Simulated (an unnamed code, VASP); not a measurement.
## Two plane-wave programs on SnS2 (Berndtite-2T)

INCAR

```
SYSTEM = SnS2
PREC = Accurate ; ENCUT = 520
EDIFF = 1E-7 ; ISMEAR = 0
SIGMA = 0.026000000000000002 ; LREAL = .False.
LASPH = .True. ; NELM = 100
ALGO = Normal ; ISIF = 2
LWAVE = .False. ; LCHARG = .False.
GGA = PE
```

The input KPOINTS:

```
Automatic mesh
0
Gamma
  8 8 5
  0 0 0
```

Contents of POSCAR:

```
SnS2
1.0
    3.6390000000      0.0000000000      0.0000000000
   -1.8195000000      3.1514664444      0.0000000000
    0.0000000000      0.0000000000      5.8680000000
Sn S
1 2
Direct
    0.0000000000      0.0000000000      0.0000000000
    0.6666666667      0.3333333333      0.7500000000
    0.3333333333      0.6666666667      0.2500000000
```

Contents of input.yaml:

```yaml
crystal:
  lattice:
    - [3.639, 0.0, 0.0]
    - [-1.8195, 3.1514664444, 0.0]
    - [0.0, 0.0, 5.868]
  atoms:
    - { symbol: Sn, position: [0.0, 0.0, 0.0] }
    - { symbol: S, position: [0.6666666667, 0.3333333333, 0.75] }
    - { symbol: S, position: [0.3333333333, 0.6666666667, 0.25] }
hamiltonian:
  xc: pbe
  pseudopotentials: { kind: paw }
kpoints:
  mp_grid: { grid: [8, 8, 5] }
scf:
  occupations: { method: gaussian, width: 0.026 }
output:
  forces: true
  stress: true
  eigenvalues: true
```

Alike in both runs: task single point; functional PBE; k mesh 8 × 8 × 5; occupations gaussian, width 0.026 eV; no spin polarisation.

|  | VASP | unnamed code |
| --- | --- | --- |
| version | VASP 6.6.1 | unnamed code |
| potentials or method | VASP PAW PBE potentials, release 64 (Sn_d, S) | unnamed-code PAW |
| plane-wave cutoff (eV) | 520 | 420 |
| valence electrons in the cell | 26 | 26 |

VASP gave:

```
gap on the k mesh at the Fermi level (eV)       : 1.48
least direct gap on the mesh (eV)               : 1.95
pressure (GPa)                                  : 4.2
largest component of the traceless stress (GPa) : 0.23
rms of the force components (eV/Å)              : 0.114
```

Problem. Which values does the unnamed code return?

Solution. gap on the k mesh at the Fermi level (eV): 1.46; least direct gap on the mesh (eV): 1.95; pressure (GPa): 4.3; largest component of the traceless stress (GPa): 0.26; rms of the force components (eV/Å): 0.117.

Atom by atom the forces differ by 0.004 eV/Å (rms over components).

Caveats: spin-orbit coupling is left out, which moves the levels of the heavy elements; this functional lacks dispersion, which binds the layers, so the pressure and a relaxed spacing across them are unreliable; an odd mesh through Γ misses points on the zone boundary, where band edges often lie (VASP); odd divisions of the mesh miss points on the zone boundary, where band edges often lie, so the gap on the mesh can be too wide (unnamed code).

How long it took:

|  | VASP | unnamed code |
| --- | --- | --- |
| wall time | not given | 7.5 s |
| run on | 1 core | 2 threads |
| processor | Intel Xeon 6975P-C (Granite Rapids) | Intel Xeon at 2.5 GHz (Skylake/Cascade Lake) |
| launch command | `mpirun -np 1 vasp_std > vasp.out` | `dft run input.yaml --threads 2 --pin off --max-ram 5632MiB --backend cpu --events-out ev --progress --plain --runs-dir out` |

Each run was timed once on a shared host, so it is rough. A run may also have computed things that aren't shown. The unnamed code was a development build.
